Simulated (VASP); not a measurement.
# Transport in the constant relaxation-time approximation for 7 compounds in the wurtzite structure

PBE, Boltzmann transport, constant relaxation time, VASP 6.6.1. Variation: range of temperatures, another relaxation time. Cutoff, mesh and other numerical settings are chosen for each system.

| System | TRANSPORT_RELAXATION_TIME | Electron mobility at 300 K (cm²/(V s)) | Hole mobility at 300 K (cm²/(V s)) | Electrons less holes for that mobility (10^18 cm⁻³) | Holes less electrons for that mobility (10^18 cm⁻³) |
|---|---|---|---|---|---|
| BN | 5e-15 | 20 | 12 | 10.00 | 10.00 |
| AlN | 1e-13 | 868 | 52 | 1.00 | 1.00 |
| GaN | 2e-14 | 256 | 26 | 1.00 | 1.00 |
| ZnO | 1e-13 | 1095 | 102 | 10.00 | 10.00 |
| ZnS | 5e-15 | 71 | 8 | 1.00 | 1.00 |
| CdS | 2e-14 | 284 | 30 | 5.00 | 5.00 |
| CdSe | 1e-13 | 1771 | 160 | 10.00 | 10.00 |

Limits: Conductivity, mobility and heat conductivity scale with the typed relaxation time, here the same at all temperatures, so the change of scattering with temperature is missing; convergence in the dense mesh isn't shown: a finer one can change the values by tens of percent, and electrons in a sharp valley severalfold; spin-orbit coupling is left out, which matters most with heavy elements.

## Input for BN

INCAR:
```
PREC = Accurate
ENCUT = 520
EDIFF = 1E-8
LREAL = F
LASPH = T
LWAVE = F
LCHARG = F
ALGO = Normal
NELM = 100
ISMEAR = 0
SIGMA = 0.01
EFERMI = MIDGAP
GGA = PE
ELPH_MODE = TRANSPORT
ELPH_SCATTERING_APPROX = CRTA
TRANSPORT_RELAXATION_TIME = 5E-15
ELPH_ISMEAR = -24
ELPH_SELFEN_CARRIER_DEN = -1e21 -1e20 -1e19 1e19 1e20 1e21
TRANSPORT_NEDOS = 2001
ELPH_FERMI_NEDOS = 2001
KPAR = 4
ELPH_SELFEN_TEMPS_RANGE = 100 900 9
```

KPOINTS:
```
k-points
0
Gamma
  9 9 5
```

KPOINTS_ELPH:
```
Automatic mesh
0
Gamma
  52 52 28
  0 0 0
```

POSCAR:
```
BN
1.0
    2.5539396017      0.0000000000      0.0000000000
   -1.2769698009      2.2117765748      0.0000000000
    0.0000000000      0.0000000000      4.2268550000
N B
2 2
Direct
    0.3333333333      0.6666666667      0.1252760000
    0.6666666667      0.3333333333      0.6252760000
    0.3333333333      0.6666666667      0.4997240000
    0.6666666667      0.3333333333      0.9997240000
```

Commands:
```
cat potpaw_PBE.64/N/POTCAR potpaw_PBE.64/B/POTCAR > POTCAR
mpirun -np 4 vasp_std > vasp.out
```

Time and hardware: 7 timed runs behind this (inputs of 4 atoms) took 78 s to 12 min of wall time each (median 4.3 min), on 4 MPI ranks of various Intel Xeon processors. The hosts were shared with other jobs, which can slow a run.
